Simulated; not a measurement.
# TiRh3 (Pm-3m): equation of state

How stiff is TiRh3 in PBEsol, and what volume does it want? The cell is scaled to several volumes.

All numbers are computed with an electronic-structure code; they aren't measurements. Logs are shortened: lines on timing, memory, paths and dates and some standing lists are left out, and cuts for length are marked.

### Step 1. The crystal as given

The structure is cubic, space group Pm-3m (No. 221). The conventional cell has a = 3.822 Å, b = 3.822 Å, c = 3.822 Å, α = 90.00°, β = 90.00°, γ = 90.00°. Rh (site symmetry 4/mmm) has 8 Rh at 2.70 Å and 4 Ti at 2.70 Å as nearest neighbours. Around Ti (site symmetry m-3m) lie 12 Rh at 2.70 Å.

### Step 2. Single point, PBEsol, 13.12 Å³/atom (volume scaled by 0.94)

input.yaml

```yaml
crystal:
  lattice:
    - [3.7439781075, 0.0, 0.0]
    - [0.0, 3.7439781075, 0.0]
    - [0.0, 0.0, 3.7439781075]
  atoms:
    - { symbol: Rh, position: [0.5, 0.5, 0.0] }
    - { symbol: Rh, position: [0.5, 0.0, 0.5] }
    - { symbol: Rh, position: [0.0, 0.5, 0.5] }
    - { symbol: Ti, position: [0.0, 0.0, 0.0] }
hamiltonian:
  xc: pbesol
  pseudopotentials: { kind: paw }
kpoints:
  mp_grid: { grid: [7, 7, 7] }
scf:
  occupations: { method: fermi_dirac, width: 0.05 }
output:
  forces: true
  stress: true
  eigenvalues: true
```

Potentials or basis: built-in PAW.

Launch:

```console
$ dft run input.yaml --threads 2 --pin off --max-ram 5632MiB --backend cpu --events-out ev --progress --plain --runs-dir out
```

The program printed:

```text
Warning: RAYON_NUM_THREADS=2 ignored (pool sized by the plan → 2); use --threads N
Engine: dft, x86_64-unknown-linux-gnu
Pseudopotentials: kind: paw
Pseudopotential: Rh, paw, valence charge 17, recommended cutoff 420 eV (normal), Rh.paw
Pseudopotential: Ti, paw, valence charge 12, recommended cutoff 420 eV (normal), Ti.paw
Functional definition: PBEsol
  exchange = pbesol_x
  correlation = pbesol_c
Crystal: 4 atoms, lattice volume = 52.481 Å³
Basis set: ecut = 420 eV, 1021 PW (Γ), exchange–correlation on 54×54×54 points (8 copies of the dense FFT grid, shifted against one another)
Bands: 38, of which v1, the nominal top of the filled ones, is band 32 counted from 1 (31 counted from 0)
Symmetry: 48 space group operations
Space group: Pm-3m (ITA 221), of the structure as read, at distance tolerance 3.7e-5 Å
k-points: 20 of 343
Non-local potential: Rh, projectors of the file, l = 0: 3, l = 1: 2, l = 2: 2, l = 3: 1
Non-local potential: Ti, projectors of the file, l = 0: 3, l = 1: 2, l = 2: 3, l = 3: 1
PAW form: soft (Blöchl's): semilocal exchange-correlation on the pseudo side does not see the compensation charge
PAW frozen core: Rh, regenerated for the run's functional, and the local potential with it (the file was generated under x = pbe(κ = 0.804, μ = 0.2195149727645171), c = pbe(β = 0.06672455060314922))
PAW frozen core: Ti, regenerated for the run's functional, and the local potential with it (the file was generated under x = pbe(κ = 0.804, μ = 0.2195149727645171), c = pbe(β = 0.06672455060314922))
PAW one-centre angular grid: Rh, 590 points (default); XC on 64 Gauss nodes
PAW one-centre angular grid: Ti, 590 points (default); XC on 64 Gauss nodes
Initial density: superposition of atomic densities (neutral atoms: chi_scale 0, normalization atom), corrected by the library's trained network
Initial wavefunctions: pseudopotential atomic-orbital guess
Functional: x = pbesol(κ = 0.804, μ = 0.12345679012345678), c = pbesol(β = 0.046)
SCF iter   1: F=—  HF=-21492.638009 eV  |F-HF|=—  |Δ(HF+E_count)|=         —  Δρ=1.66e-2  dr2=1.68e-1  ethr=1.77e-3  ⟨swp⟩=5.5  Hψ=2432  notcnv=0
preconditioner: auto → Kerker (q_TF=auto, 2.813 Å⁻¹)  [metal: Δε(μ)=0.031 eV  Ē_g=5.036 eV  σ=0.050 eV  W_gap=0.16  n_scr=18 (ndim 8)  ℏωp=28.5 eV  f_vac=0.000  D(μ)=3.43/eV (n_scr^D=32)]
SCF iter   2: F=—  HF=-21492.619592 eV  |F-HF|=—  |Δ(HF+E_count)|=   1.84e-2  Δρ=7.19e-3  dr2=3.56e-2  ethr=2.67e-4  ⟨swp⟩=2.0  Hψ=1025  notcnv=0  defer=21
SCF iter   3: F=—  HF=-21492.615278 eV  |F-HF|=—  |Δ(HF+E_count)|=   4.31e-3  Δρ=1.30e-3  dr2=1.04e-3  ethr=5.65e-5  ⟨swp⟩=2.3  Hψ=912  notcnv=0  defer=21
SCF iter   4: F=—  HF=-21492.615174 eV  |F-HF|=—  |Δ(HF+E_count)|=   1.05e-4  Δρ=2.14e-4  dr2=4.40e-5  ethr=1.66e-6  ⟨swp⟩=2.1  Hψ=1025  notcnv=0  defer=21
SCF iter   5: F=—  HF=-21492.615113 eV  |F-HF|=—  |Δ(HF+E_count)|=   6.06e-5  Δρ=6.40e-5  dr2=1.31e-6  ethr=6.98e-8  ⟨swp⟩=1.9  Hψ=872  notcnv=0  defer=21
SCF iter   6: F=-21492.615113 eV  HF=-21492.615113 eV  |F-HF|=1.50e-8  |Δ(HF+E_count)|=   1.65e-7  Δρ=1.08e-5  dr2=4.05e-8  ethr=1.59e-10  ⟨swp⟩=7.3  Hψ=2933  notcnv=0
SCF 1 converged in 6 iterations: F = -21492.615113 eV  dr2 = 4.05e-8
SCF converged after 6 iterations
Free energy (F): -21492.615113 eV
Harris-Foulkes:  -21492.615113 eV  (|F-HF|=1.50e-8)
Internal energy: -21492.585081 eV  (E = F + TS)
E sigma→0 (E₀):  -21492.600097 eV
Entropy (-TS):   -0.030032 eV (-7.508 meV/atom)
Fermi energy:    21.994255 eV
--- Per-component energies (eV) ---
  E_band       = -321.726931
  E_kinetic    = 2004.232881
  E_local      = -5318.871968  (includes V_loc(G=0)·N_el)
  E_nonlocal   = 1076.851223
  E_hartree    = 1932.402756
  E_xc         = -764.168056
  E_vxc        = -962.918686  (∫ρ·V_xc dr)
  E_paw        = -11594.155724  (= ΣΔE_a)
  E_vpaw       = -985.816457  (= ΣTr[D̂ρ^β])
  E_aug_tail   = 0.002453  (compensation charges beyond the density's cutoff)
  E_ewald      = -8829.846629
  E_core_change = 0.967983  (= ΣΔE_core)
  E_smearing   = -0.030032  (= −TS)
  E_closure    = 0.000000  (closes the sum)
  Σ components = -21492.615113   (vs F -21492.615113, Δ=0.00e0)
--- Forces (eV/Å), atoms counted from 1 ---
  atom   1  Rh    -0.00000000     0.00000000    -0.00000000
  atom   2  Rh     0.00000000    -0.00000000     0.00000000
  atom   3  Rh     0.00000000     0.00000000     0.00000000
  atom   4  Ti     0.00000000    -0.00000000     0.00000000
  max |Σ_I F_I| component: 7.81e-29 eV/Å
--- Stress (GPa, compression-positive) ---
       12.885838       0.000000       0.000000
        0.000000      12.885838       0.000000
        0.000000       0.000000      12.885838
  P = ⅓ Tr σ = 12.8858 GPa (128.858 kbar)
--- Band table (eV; the first three rows and the last of 20) ---
  k-point 0: bands = ["-56.4713", "-56.3310", "-56.3310", "-34.5121", "-24.6347", "-24.6347", "-24.6347", "-24.2741", "-24.2741", "-24.2741", "-24.0457", "-24.0457", "-24.0457", "-10.8789", "-10.8789", "-10.8789", "14.2730", "15.7053", "16.1470", "16.1470", "16.4223", "16.4223", "16.4223", "19.7441", "19.7441", "19.7441", "21.8032", "21.8032", "22.9582", "23.4807", "23.4807", "23.4807", "24.9295", "24.9295", "25.6482", "25.6482", "25.6482", "25.7949"]
  k-point 1: bands = ["-56.4651", "-56.3371", "-56.3309", "-34.5125", "-24.6180", "-24.6180", "-24.6070", "-24.2794", "-24.2794", "-24.2760", "-24.0758", "-24.0576", "-24.0576", "-10.8895", "-10.8815", "-10.8815", "14.5575", "15.8945", "16.2891", "16.3728", "16.5330", "16.6116", "16.6116", "19.5622", "19.8473", "19.8473", "21.5681", "21.8430", "22.5737", "22.5737", "22.7160", "23.4815", "24.3865", "24.7490", "24.7490", "24.7762", "25.1407", "25.6392"]
  k-point 2: bands = ["-56.4484", "-56.3537", "-56.3308", "-34.5135", "-24.5747", "-24.5747", "-24.5289", "-24.2973", "-24.2973", "-24.2804", "-24.1592", "-24.0842", "-24.0842", "-10.9132", "-10.8874", "-10.8874", "15.3343", "16.3898", "16.6411", "16.8385", "16.9798", "17.1660", "17.1660", "19.1009", "20.0299", "20.0299", "20.9689", "21.1558", "21.1558", "21.8306", "22.1386", "22.6005", "23.4831", "23.9186", "23.9186", "24.4243", "24.4580", "25.6210"]
  k-point 19: bands = ["-56.3816", "-56.3746", "-56.3746", "-34.5096", "-24.7897", "-24.5798", "-24.5793", "-24.5793", "-24.0950", "-24.0950", "-24.0841", "-24.0648", "-24.0648", "-10.9003", "-10.8958", "-10.8958", "16.2906", "16.3532", "16.4344", "16.4344", "18.8423", "18.8423", "19.0605", "19.4797", "19.8006", "19.8006", "20.3073", "20.3073", "21.8593", "21.8593", "22.1508", "22.7519", "23.0203", "23.8372", "23.8372", "24.7453", "24.7453", "25.4230"]
```

Wall time 1.4 s (2 threads of Intel Xeon Platinum 8375C at 2.90GHz (Ice Lake), shared host); peak memory 0.39 GiB.

What came out:

```
Free energy            : -21492.6151 eV
Pressure               : 12.9 GPa
Band gap on the k mesh : none (metal or under the smearing width)
```

Caveat: the PAW data sets come from PBE, with cores solved anew for the run's functional, which leaves a small shift of forces and pressure.

### Step 3. Single point, PBEsol, 13.40 Å³/atom (volume scaled by 0.96)

Changes to input.yaml since step 2:

```diff
@@ -2,5 +2,5 @@
   lattice:
-    - [3.7439781075, 0.0, 0.0]
-    - [0.0, 3.7439781075, 0.0]
-    - [0.0, 0.0, 3.7439781075]
+    - [3.7703450192, 0.0, 0.0]
+    - [0.0, 3.7703450192, 0.0]
+    - [0.0, 0.0, 3.7703450192]
   atoms:
```

Potentials or basis: built-in PAW.

Launch:

```console
$ dft run input.yaml --threads 2 --pin off --max-ram 5632MiB --backend cpu --events-out ev --progress --plain --runs-dir out
```

Wall time 1.5 s (2 threads of Intel Xeon Platinum 8375C at 2.90GHz (Ice Lake), shared host); peak memory 0.4 GiB.

It converged, with:

```
Free energy            : -21492.6822 eV
Pressure               : 6.5 GPa
Band gap on the k mesh : none (metal or under the smearing width)
```

Caveat: the PAW data sets come from PBE, with cores solved anew for the run's functional, which leaves a small shift of forces and pressure.

### Step 4. Single point, PBEsol, 13.68 Å³/atom (volume scaled by 0.98)

Changes to input.yaml since step 3:

```diff
@@ -2,5 +2,5 @@
   lattice:
-    - [3.7703450192, 0.0, 0.0]
-    - [0.0, 3.7703450192, 0.0]
-    - [0.0, 0.0, 3.7703450192]
+    - [3.7963482204, 0.0, 0.0]
+    - [0.0, 3.7963482204, 0.0]
+    - [0.0, 0.0, 3.7963482204]
   atoms:
@@ -21 +21,5 @@
   eigenvalues: true
+  write_density: true
+  write_potential: true
+  elf: true
+  volumetric_format: npy
```

Launch:

```console
$ dft run input.yaml --threads 2 --pin off --max-ram 5632MiB --backend cpu --events-out ev --progress --plain --runs-dir out
```

It took 1.4 s on 2 threads of Intel Xeon Platinum 8375C at 2.90GHz (Ice Lake), shared host; peak memory 0.41 GiB.

Results (log left out):

```yaml
Free_energy: -21492.7071 eV
Pressure: 0.8 GPa
Band_gap_on_the_k_mesh: none (metal or under the smearing width)
```

Caveat: the PAW data sets come from PBE, with cores solved anew for the run's functional, which leaves a small shift of forces and pressure.

### Step 5. Single point, PBEsol, 13.96 Å³/atom

Changes to input.yaml since step 4:

```diff
@@ -2,5 +2,5 @@
   lattice:
-    - [3.7963482204, 0.0, 0.0]
-    - [0.0, 3.7963482204, 0.0]
-    - [0.0, 0.0, 3.7963482204]
+    - [3.822, 0.0, 0.0]
+    - [0.0, 3.822, 0.0]
+    - [0.0, 0.0, 3.822]
   atoms:
@@ -21,5 +21 @@
   eigenvalues: true
-  write_density: true
-  write_potential: true
-  elf: true
-  volumetric_format: npy
```

Launch:

```console
$ dft run input.yaml --threads 2 --pin off --max-ram 5632MiB --backend cpu --events-out ev --progress --plain --runs-dir out
```

It took 1.4 s on 2 threads of Intel Xeon Platinum 8375C at 2.90GHz (Ice Lake), shared host; peak memory 0.4 GiB.

The run converged. Its results:

```yaml
Free_energy: -21492.6946 eV
Pressure: -4.3 GPa
Band_gap_on_the_k_mesh: none (metal or under the smearing width)
```

Caveat: the PAW data sets come from PBE, with cores solved anew for the run's functional, which leaves a small shift of forces and pressure.

### Step 6. Single point, PBEsol, 14.24 Å³/atom (volume scaled by 1.02)

Changes to input.yaml since step 5:

```diff
@@ -2,5 +2,5 @@
   lattice:
-    - [3.822, 0.0, 0.0]
-    - [0.0, 3.822, 0.0]
-    - [0.0, 0.0, 3.822]
+    - [3.8473119959, 0.0, 0.0]
+    - [0.0, 3.8473119959, 0.0]
+    - [0.0, 0.0, 3.8473119959]
   atoms:
@@ -21 +21,5 @@
   eigenvalues: true
+  write_density: true
+  write_potential: true
+  elf: true
+  volumetric_format: npy
```

Potentials or basis: built-in PAW.

Launch:

```console
$ dft run input.yaml --threads 2 --pin off --max-ram 5632MiB --backend cpu --events-out ev --progress --plain --runs-dir out
```

Run time: 1.6 s. Hardware: 2 threads of Intel Xeon Platinum 8375C at 2.90GHz (Ice Lake), shared host; peak memory 0.4 GiB.

The run converged. Its results:

- Free energy: -21492.6487 eV
- Pressure: -8.8 GPa
- Band gap on the k mesh: none (metal or under the smearing width)

Caveat: the PAW data sets come from PBE, with cores solved anew for the run's functional, which leaves a small shift of forces and pressure.

### Step 7. Single point, PBEsol, 14.52 Å³/atom (volume scaled by 1.04)

Changes to input.yaml since step 6:

```diff
@@ -2,5 +2,5 @@
   lattice:
-    - [3.8473119959, 0.0, 0.0]
-    - [0.0, 3.8473119959, 0.0]
-    - [0.0, 0.0, 3.8473119959]
+    - [3.8722952414, 0.0, 0.0]
+    - [0.0, 3.8722952414, 0.0]
+    - [0.0, 0.0, 3.8722952414]
   atoms:
@@ -21,5 +21 @@
   eigenvalues: true
-  write_density: true
-  write_potential: true
-  elf: true
-  volumetric_format: npy
```

Launch:

```console
$ dft run input.yaml --threads 2 --pin off --max-ram 5632MiB --backend cpu --events-out ev --progress --plain --runs-dir out
```

It took 1.2 s on 2 threads of Intel Xeon Platinum 8375C at 2.90GHz (Ice Lake), shared host; peak memory 0.4 GiB.

It converged, with:

```
Free energy            : -21492.5733 eV
Pressure               : -12.8 GPa
Band gap on the k mesh : none (metal or under the smearing width)
```

Caveat: the PAW data sets come from PBE, with cores solved anew for the run's functional, which leaves a small shift of forces and pressure.

### Step 8. Single point, PBEsol, 14.80 Å³/atom (volume scaled by 1.06)

Changes to input.yaml since step 7:

```diff
@@ -2,5 +2,5 @@
   lattice:
-    - [3.8722952414, 0.0, 0.0]
-    - [0.0, 3.8722952414, 0.0]
-    - [0.0, 0.0, 3.8722952414]
+    - [3.8969602073, 0.0, 0.0]
+    - [0.0, 3.8969602073, 0.0]
+    - [0.0, 0.0, 3.8969602073]
   atoms:
```

Potentials or basis: built-in PAW.

Launch:

```console
$ dft run input.yaml --threads 2 --pin off --max-ram 5632MiB --backend cpu --events-out ev --progress --plain --runs-dir out
```

The program printed:

```text
Warning: RAYON_NUM_THREADS=2 ignored (pool sized by the plan → 2); use --threads N
[... 7 set-up lines as earlier in the session ...]
Crystal: 4 atoms, lattice volume = 59.180 Å³
Basis set: ecut = 420 eV, 1189 PW (Γ), exchange–correlation on 54×54×54 points (8 copies of the dense FFT grid, shifted against one another)
Bands: 38, of which v1, the nominal top of the filled ones, is band 32 counted from 1 (31 counted from 0)
[... 1 set-up line as earlier in the session ...]
Space group: Pm-3m (ITA 221), of the structure as read, at distance tolerance 3.9e-5 Å
k-points: 20 of 343
[... 1 set-up line as earlier in the session ...]
[... 34 lines left out ...]
  E_vpaw       = -984.203163  (= ΣTr[D̂ρ^β])
  E_aug_tail   = 0.002705  (compensation charges beyond the density's cutoff)
  E_ewald      = -8483.215304
  E_core_change = 0.967983  (= ΣΔE_core)
  E_smearing   = -0.036209  (= −TS)
  E_closure    = -0.000000  (closes the sum)
  Σ components = -21492.471702   (vs F -21492.471702, Δ=0.00e0)
--- Forces (eV/Å), atoms counted from 1 ---
  atom   1  Rh     0.00000000     0.00000000     0.00000000
  atom   2  Rh     0.00000000    -0.00000000     0.00000000
  atom   3  Rh     0.00000000    -0.00000000     0.00000000
  atom   4  Ti     0.00000000    -0.00000000    -0.00000000
  max |Σ_I F_I| component: 1.84e-28 eV/Å
--- Stress (GPa, compression-positive) ---
      -16.316369       0.000000       0.000000
       -0.000000     -16.316369       0.000000
        0.000000       0.000000     -16.316369
  P = ⅓ Tr σ = -16.3164 GPa (-163.164 kbar)
--- Band table (eV; the first three rows and the last of 20) ---
  k-point 0: bands = ["-59.2686", "-59.1859", "-59.1859", "-37.8685", "-27.3313", "-27.3313", "-27.3313", "-27.0942", "-27.0942", "-27.0942", "-26.9425", "-26.9425", "-26.9425", "-14.1929", "-14.1929", "-14.1929", "11.8618", "13.6353", "13.9944", "13.9944", "14.2565", "14.2565", "14.2565", "17.0460", "17.0460", "17.0460", "18.7550", "18.7550", "19.6959", "20.1258", "20.1258", "20.1258", "21.4239", "21.4239", "22.0276", "22.0276", "22.0276", "22.3509"]
  k-point 1: bands = ["-59.2650", "-59.1895", "-59.1859", "-37.8687", "-27.3203", "-27.3203", "-27.3129", "-27.0975", "-27.0975", "-27.0952", "-26.9623", "-26.9503", "-26.9503", "-14.1986", "-14.1941", "-14.1941", "12.1159", "13.7928", "14.1049", "14.1890", "14.3523", "14.4105", "14.4105", "16.8979", "17.1284", "17.1284", "18.5653", "18.7876", "19.3938", "19.3938", "19.5024", "20.1264", "20.9966", "21.2902", "21.2902", "21.3008", "21.6780", "22.0202"]
  k-point 2: bands = ["-59.2552", "-59.1993", "-59.1858", "-37.8689", "-27.2919", "-27.2919", "-27.2613", "-27.1085", "-27.1085", "-27.0975", "-27.0174", "-26.9681", "-26.9681", "-14.2113", "-14.1968", "-14.1968", "12.8233", "14.1937", "14.3673", "14.6162", "14.7116", "14.8628", "14.8628", "16.5188", "17.2633", "17.2633", "18.0734", "18.2185", "18.2185", "18.7799", "19.0363", "19.4093", "20.1276", "20.5950", "20.5950", "21.0409", "21.0446", "22.0049"]
  k-point 19: bands = ["-59.2158", "-59.2117", "-59.2117", "-37.8670", "-27.4337", "-27.2918", "-27.2911", "-27.2911", "-26.9757", "-26.9757", "-26.9679", "-26.9572", "-26.9572", "-14.2058", "-14.2036", "-14.2036", "14.0125", "14.0592", "14.1643", "14.1643", "16.3023", "16.3023", "16.4834", "16.8391", "17.1081", "17.1081", "17.5173", "17.5173", "18.7916", "18.7916", "19.1212", "19.5913", "19.7504", "20.5055", "20.5055", "21.2571", "21.2571", "21.8777"]
```

Wall time 1.2 s (2 threads of Intel Xeon Platinum 8375C at 2.90GHz (Ice Lake), shared host); peak memory 0.4 GiB.

What came out:

- Free energy: -21492.4717 eV
- Pressure: -16.3 GPa
- Band gap on the k mesh: none (metal or under the smearing width)

Caveat: the PAW data sets come from PBE, with cores solved anew for the run's functional, which leaves a small shift of forces and pressure.

### Step 9. Equation of state, PBEsol

Potentials or basis: built-in PAW.

This step only gathers the single runs of the series.

Results:

- Equilibrium volume: 13.72 Å³/atom
- Bulk modulus: 259 GPa
- Pressure derivative of the bulk modulus: 4.8

Energy against volume, from the lowest point:
```csv
volume (Å³/atom),energy (meV/atom)
13.120,22.99
13.399,6.23
13.678,0.00
13.958,3.12
14.237,14.59
14.516,33.44
14.795,58.84
```
